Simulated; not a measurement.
**KAg2PS4, a database entry at a rescaled volume**

```
K Ag P S
1.0
    -3.37340    3.37340    4.14592
     3.37340   -3.37340    4.14592
     3.37340    3.37340   -4.14592
K Ag P S
1 2 1 4
Direct
  0.50000 0.50000 0.00000
  0.75000 0.25000 0.50000
  0.25000 0.75000 0.50000
  0.00000 0.00000 0.00000
  0.32111 0.32111 0.36262
  0.67889 0.04151 0.00000
  0.95849 0.95849 0.63738
  0.04151 0.67889 0.00000
```

Single point with PBE, no spin polarisation. Cutoff 420 eV, PAW datasets, 6×6×6 Γ-centred k mesh, fermi-dirac filling (width 0.0312 eV).

Stress: The pressure is -0.8 GPa (compression positive), so with the atoms held at these fractions the cell would first shrink. The principal stresses -1.2, -1.2, 0.0 GPa differ, so its shape would change too.
Forces: The largest is on S6 (and as large on other atoms): 0.11 eV/Å, components (-0.08, 0.08, 0.00). It makes 33° with the line to a nearest neighbour, P4 at 2.08 Å, pointing towards it.
Charges: Bader charges in e: K +0.83, Ag +0.40, P +1.22, S -0.71. In the mean P gives up most and S takes most.
Electronic structure: The gap is 0.97 eV, indirect (the least direct gap found is 1.78 eV).
Formation energy: -0.48 eV an atom against the elements' usual phases (free molecules for gases, crystals otherwise, with no correction for O₂ or N₂), so it is bound against them; other compounds may still compete. Relaxing would lower it.

Origin: a database entry at a rescaled volume.

Run time: the run behind this (8 atoms in its input) needed 94 s (wall time) on one thread (processor not recorded). The program was a development build.
